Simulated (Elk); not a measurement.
A series in volume per atom on AgCl

All results are calculated (Elk 11.2.3 patched). All-electron APW+lo DFT of a crystal at fixed atoms; Kohn-Sham levels at symmetry points; band -1 is the highest filled and +1 the lowest empty one at that point, spin up along a +z start moment, with the sphere and l that carry most of the state.

Cell of the first row (space group Fm-3m, No. 225):
```
cell vectors (Å)
   0.0000     2.7165     2.7165
   2.7165     0.0000     2.7165
   2.7165     2.7165     0.0000
atoms (fractions of the cell vectors)
Ag  0.50000  0.50000  0.50000
Cl  0.00000  0.00000  0.00000
```

Settings of every row: method all-electron APW+lo; functional PBE; relativity scalar; k mesh 9x9x9; filling fermi-dirac; smearing width 0.0136 eV; radius times cutoff 8; density cutoff 16 1/bohr; wave l max 10; potential l max 7; inner l max 3; radial mesh scale 2; empty states per atom 8; radial step 4; loop limit 120; point nuclei yes; added local orbitals Cl d.

Atom:
```
element  start moment (sign of the seed field)  sphere radius (Å)
     Ag                                      0             1.3759
     Cl                                      0             1.1642
```

Limits: semilocal functionals tend to give too small a gap.

```
row  volume per atom (Å³)  smallest direct gap on path (eV)  band gap (eV)
  1                20.047                             3.209          0.907
  2                20.473                             3.132          0.907
  3                  20.9                              3.06          0.909
  4                21.113                             3.026          0.911
  5                21.327                                 ?              ?
  6                 21.54                             2.962          0.917
  7                21.753                             2.931           0.92
  8                 22.18                             2.874          0.927
  9                22.606                             2.821          0.935
```

Question: what smallest direct gap on path and band gap should row 5 give?

Worked fit of smallest direct gap on path. Take t = volume per atom − 21, in Å³. The shown rows have t = -0.953, -0.527, -0.1, 0.113, 0.54, 0.753, 1.18, 1.606. Least squares give smallest direct gap on path = 3.0441 − 0.1601 × t + 0.01328 × t² eV; a straight line predicts inner rows, each left out in turn, worse (root mean square 0.0069 against 0.00037 eV). All shown rows lie on it to the printed digit. The withheld row has t = 0.327, so the fit gives 3.0441 − 0.1601 × (0.327) + 0.01328 × (0.327)² = 2.993 eV.

The calculation gave 2.992 eV. The fit lies 0.001 eV (0.26 % of the column's range) above it, one unit of the last digit.

Worked fit of band gap. Take t = volume per atom − 21, in Å³. The shown rows have t = -0.953, -0.527, -0.1, 0.113, 0.54, 0.753, 1.18, 1.606. Least squares give band gap = 0.9105 + 0.00846 × t + 0.00443 × t² eV; a straight line predicts inner rows, each left out in turn, worse (root mean square 0.0024 against 0.00071 eV). The rows lie off it by 0.001, 0.000, -0.001, -0.001, 0.001, 0.001, 0.000, -0.001. The withheld row has t = 0.327, so the fit gives 0.9105 + 0.00846 × (0.327) + 0.00443 × (0.327)² = 0.914 eV.

The calculation gave 0.914 eV. The fit meets it to the printed digit.

Time and hardware: 9 timed runs behind this (inputs of 2 atoms) took 15 to 71 s of wall time each (median 16 s), on one thread of Arm Neoverse N1 or Intel Xeon 6975P-C (Granite Rapids). Launch command: `OMP_NUM_THREADS=1 elk`. The hosts were shared with other jobs.
